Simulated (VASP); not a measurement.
# FeS2 (Marcasite) (Pnnm) in VASP: notebook

Aim: see how the results for FeS2 (Marcasite) move with the level of theory and the settings. Levels: PBEsol, PBE. Tasks: single point.

Program: VASP 6.6.1. These are calculated values, not measurements. Logs are shortened: lines on timing, memory, paths and dates and some standing lists are left out, and cuts for length are marked.

**1. The structure**

It takes space group Pnnm (No. 58, orthorhombic). The conventional cell has a = 4.440 Å, b = 5.390 Å, c = 3.370 Å, α = 90.00°, β = 90.00°, γ = 90.00°. Around Fe (site symmetry 2/m) lie 6 S at 2.21 to 2.24 Å. S (site symmetry m) is surrounded by 3 Fe at 2.21 to 2.24 Å and 1 S at 2.25 Å.

**2. Single point, PBEsol, collinear spin, ferromagnetic start**

File INCAR:

```
SYSTEM = FeS2
  ALGO = Normal
  EDIFF = 1E-7
  ENCUT = 520
  GGA = PS
  ISIF = 2
  ISMEAR = -1
  ISPIN = 2
  KPAR = 2
  LASPH = .TRUE.
  LCHARG = .FALSE.
  LMAXMIX = 4
  LORBIT = 11
  LREAL = .FALSE.
  LWAVE = .FALSE.
  MAGMOM = 3 3 0 0 0 0
  NBANDS = 33
  NELM = 150
  PREC = Accurate
  SIGMA = 0.05
```

File KPOINTS:

```
k-points
0
G
  6 5 8
  0 0 0
```

File POSCAR:

```
FeS2
1.0
    4.4400000000      0.0000000000      0.0000000000
    0.0000000000      5.3900000000      0.0000000000
    0.0000000000      0.0000000000      3.3700000000
Fe S
2 4
Direct
    0.5000000000      0.5000000000      0.5000000000
    0.0000000000      0.0000000000      0.0000000000
    0.7030000000      0.1250000000      0.5000000000
    0.7970000000      0.6250000000      0.0000000000
    0.2970000000      0.8750000000      0.5000000000
    0.2030000000      0.3750000000      0.0000000000
```

Potentials or basis: VASP PAW PBE potentials, release 64 (Fe, S).

Run with:

```console
$ cat potpaw_PBE.64/Fe/POTCAR potpaw_PBE.64/S/POTCAR > POTCAR
$ mpirun -np 2 vasp_std > vasp.out
```

OUTCAR:

```text
SYSTEM = FeS2
   EDIFF = 1E-7
   ENCUT = 520
   GGA = PS
   ISIF = 2
   ISMEAR = -1
   ISPIN = 2
   LASPH = .TRUE.
   LORBIT = 11
   LREAL = .FALSE.
   NELM = 150
   PREC = Accurate

 ion  position               nearest neighbor table
   1  0.500  0.500  0.500-   3 2.21   5 2.21   4 2.24   6 2.24   4 2.24   6 2.24
   2  0.000  0.000  0.000-   4 2.21   6 2.21   5 2.24   3 2.24   3 2.24   5 2.24
   3  0.703  0.125  0.500-   1 2.21   2 2.24   2 2.24   5 2.25
   4  0.797  0.625  0.000-   2 2.21   1 2.24   1 2.24   6 2.25
   5  0.297  0.875  0.500-   1 2.21   2 2.24   2 2.24   3 2.25
   6  0.203  0.375  0.000-   2 2.21   1 2.24   1 2.24   4 2.25

  LATTYP: Found a simple orthorhombic cell.
 ALAT       =     3.3700000000
 B/A-ratio  =     1.3175074184
 C/A-ratio  =     1.5994065282

  Lattice vectors:

 A1 = (   0.0000000000,   0.0000000000,   3.3700000000)
 A2 = (   4.4400000000,   0.0000000000,   0.0000000000)
 A3 = (   0.0000000000,   5.3900000000,   0.0000000000)

Analysis of symmetry for initial positions (statically):
=====================================================================
 Subroutine PRICEL returns:
 Original cell was already a primitive cell.

 Routine SETGRP: Setting up the symmetry group for a
 simple orthorhombic supercell.

 Subroutine GETGRP returns: Found  8 space group operations
 (whereof  4 operations were pure point group operations)
 out of a pool of  8 trial point group operations.

The static configuration has the point symmetry C_2h.
 The point group associated with its full space group is D_2h.

Analysis of symmetry for dynamics (positions and initial velocities):
=====================================================================
 Subroutine PRICEL returns:
 Original cell was already a primitive cell.

 Routine SETGRP: Setting up the symmetry group for a
 simple orthorhombic supercell.

 Subroutine GETGRP returns: Found  8 space group operations
 (whereof  4 operations were pure point group operations)
 out of a pool of  8 trial point group operations.

The dynamic configuration has the point symmetry C_2h.
 The point group associated with its full space group is D_2h.

Analysis of structural, dynamic, and magnetic symmetry:
=====================================================================
 Subroutine PRICEL returns:
 Original cell was already a primitive cell.

 Routine SETGRP: Setting up the symmetry group for a
 simple orthorhombic supercell.

 Subroutine GETGRP returns: Found  8 space group operations
 (whereof  4 operations were pure point group operations)
[... 149 lines left out ...]
 number of electron      39.9999994 magnetization       0.0003832

 number of electron      39.9999994 magnetization      -0.0000267

 Free energy of the ion-electron system (eV)
  ---------------------------------------------------
  ext. energy  EPLUGINS =         0.00000000
  ---------------------------------------------------
  free energy    TOTEN  =       -39.51324091 eV

  energy without entropy =      -39.51320609  energy(sigma->0) =      -39.51322350

 E-fermi :   8.2466     XC(G=0): -11.9300

 val. band max:        7.8018917974   @ k =   0.0000   0.4000   0.2500
 cond. band min:       8.6421809470   @ k =   0.0000   0.4000   0.5000
 fundamental gap:      0.8402891496
 Fermi energy:         8.2465513921

 spin component 1

 k-point     1 :       0.0000    0.0000    0.0000
  band No.  band energies     occupation
      1      -9.0215      1.00000
      2      -6.5850      1.00000
      3      -4.7608      1.00000
      4      -4.0118      1.00000
      5       0.0862      1.00000
      6       1.5723      1.00000
[... 829 lines left out ...]
     31      16.4463      0.00000
     32      16.4463      0.00000

 [... further k-points ...]

 spin component 2

 k-point     1 :       0.0000    0.0000    0.0000
  band No.  band energies     occupation
      1      -9.0215      1.00000
      2      -6.5850      1.00000
      3      -4.7608      1.00000
      4      -4.0118      1.00000
      5       0.0862      1.00000
      6       1.5723      1.00000
[... 829 lines left out ...]
     31      16.4463      0.00000
     32      16.4463      0.00000

 [... further k-points ...]

 [bands above 32 left out]

------------------------ aborting loop because EDIFF is reached ----------------------------------------

  FORCE on cell =-STRESS in cart. coord.  units (eV):
  Direction    XX          YY          ZZ          XY          YZ          ZX
  --------------------------------------------------------------------------------------
  -------------------------------------------------------------------------------------
  Total       -3.0109157     -2.4046667     -2.6433749     -0.0000000      0.0000000      0.0000000
  in kB      -59.8146458    -47.7709449    -52.5131063     -0.0000000      0.0000000      0.0000000
  external PRESSURE =     -53.3662323 kB  Pullay stress =       0.0000000 kB

 VOLUME and BASIS-vectors are now :
 -----------------------------------------------------------------------------
  energy-cutoff  :      520.00
  volume of cell :       80.65
      direct lattice vectors                 reciprocal lattice vectors
     4.440000000  0.000000000  0.000000000     0.225225225  0.000000000  0.000000000
     0.000000000  5.390000000  0.000000000     0.000000000  0.185528757  0.000000000
     0.000000000  0.000000000  3.370000000     0.000000000  0.000000000  0.296735905

 POSITION                                       TOTAL-FORCE (eV/Angst)
 -----------------------------------------------------------------------------------
      2.22000      2.69500      1.68500         0.000000      0.000000      0.000000
      0.00000      0.00000      0.00000         0.000000      0.000000      0.000000
      3.12132      0.67375      1.68500         0.246174     -0.027734     -0.000000
      3.53868      3.36875      0.00000        -0.246174     -0.027734      0.000000
      1.31868      4.71625      1.68500        -0.246174      0.027734      0.000000
      0.90132      2.02125      0.00000         0.246174      0.027734     -0.000000
 -----------------------------------------------------------------------------------
    total drift:                               -0.000000      0.000000      0.000000

  FREE ENERGIE OF THE ION-ELECTRON SYSTEM (eV)
  ---------------------------------------------------
  free  energy   TOTEN  =       -39.5132409081 eV

  energy  without entropy=      -39.5132060865  energy(sigma->0) =      -39.51322350

 total charge

# of ion       s       p       d       tot
------------------------------------------
    1        0.447   0.672   6.530   7.649
    2        0.447   0.672   6.530   7.649
    3        1.340   2.276   0.000   3.616
    4        1.340   2.276   0.000   3.616
    5        1.340   2.276   0.000   3.616
    6        1.340   2.276   0.000   3.616
--------------------------------------------------
tot          6.253  10.448  13.060  29.761

 magnetization (x)

# of ion       s       p       d       tot
------------------------------------------
    1        0.000   0.000  -0.000  -0.000
    2        0.000   0.000  -0.000  -0.000
    3       -0.000  -0.000   0.000  -0.000
    4       -0.000  -0.000   0.000  -0.000
    5       -0.000  -0.000   0.000  -0.000
    6       -0.000  -0.000   0.000  -0.000
--------------------------------------------------
tot          0.000  -0.000  -0.000  -0.000
```

OSZICAR:

```text
N       E                     dE             d eps       ncg     rms          rms(c)
DAV:   1     0.326036991022E+03    0.32604E+03   -0.17360E+04  7944   0.127E+03
DAV:   2    -0.474337286855E+01   -0.33078E+03   -0.30895E+03  8076   0.308E+02
DAV:   3    -0.397842654566E+02   -0.35041E+02   -0.32803E+02  9884   0.109E+02
DAV:   4    -0.414522517252E+02   -0.16680E+01   -0.16503E+01  9989   0.245E+01
[... 10 lines left out ...]
DAV:  15    -0.395132400613E+02   -0.83463E-06   -0.88821E-06 11850   0.247E-02    0.188E-02
DAV:  16    -0.395132406187E+02   -0.55744E-06   -0.14420E-06 10576   0.894E-03    0.889E-03
DAV:  17    -0.395132407643E+02   -0.14557E-06   -0.25818E-07  7973   0.556E-03    0.246E-03
DAV:  18    -0.395132408994E+02   -0.13508E-06   -0.88384E-08  5258   0.223E-03    0.554E-04
DAV:  19    -0.395132409081E+02   -0.87211E-08   -0.19400E-08  4889   0.121E-03
   1 F= -.39513241E+02 E0= -.39513223E+02  d E =-.348216E-04  mag=    -0.0000
```

stdout:

```text
POSCAR found type information on POSCAR FeS
 POSCAR found :  2 types and       6 ions
 scaLAPACK will be used
 -----------------------------------------------------------------------------
|                                                                             |
|                                                                             |
|     You enforced a specific xc type in the INCAR file but a different       |
|     I HOPE YOU KNOW WHAT YOU ARE DOING!                                     |
|                                                                             |
 -----------------------------------------------------------------------------

 LDA part: xc-table for (Slater+PW92), standard interpolation
 POSCAR, INCAR and KPOINTS ok, starting setup
 FFT: planning ... GRIDC
 FFT: planning ... GRID_SOFT
 FFT: planning ... GRID
 WAVECAR not read
 entering main loop
```

It took 4.9 min on 2 MPI ranks of Intel Xeon Platinum 8375C at 2.90GHz (Ice Lake), shared host; peak memory 0.36 GiB.

Results:

```
Free energy                                           : -39.5132 eV
Pressure                                              : -5.3 GPa
Largest force                                         : 0.248 eV/Å
Band gap on the k mesh                                : 0.84 eV, indirect (least direct gap 1.08 eV)
Net moment                                            : 0.00 μB per cell
Valence electrons inside the program's atomic spheres : Fe 7.65; S 3.62
```

Forces on the atoms (eV/Å):
```
Fe   0.000  0.000  0.000
Fe   0.000  0.000  0.000
S    0.246 -0.028  0.000
S   -0.246 -0.028  0.000
S   -0.246  0.028  0.000
S    0.246  0.028  0.000
```

Caveat: the starting moments collapsed, and a magnetic state may lie lower; the PAW data sets were made with another functional, which shifts forces and pressure a little; an odd mesh through Γ misses points on the zone boundary, where band edges often lie.

(Part 1 of 2 ends here.)
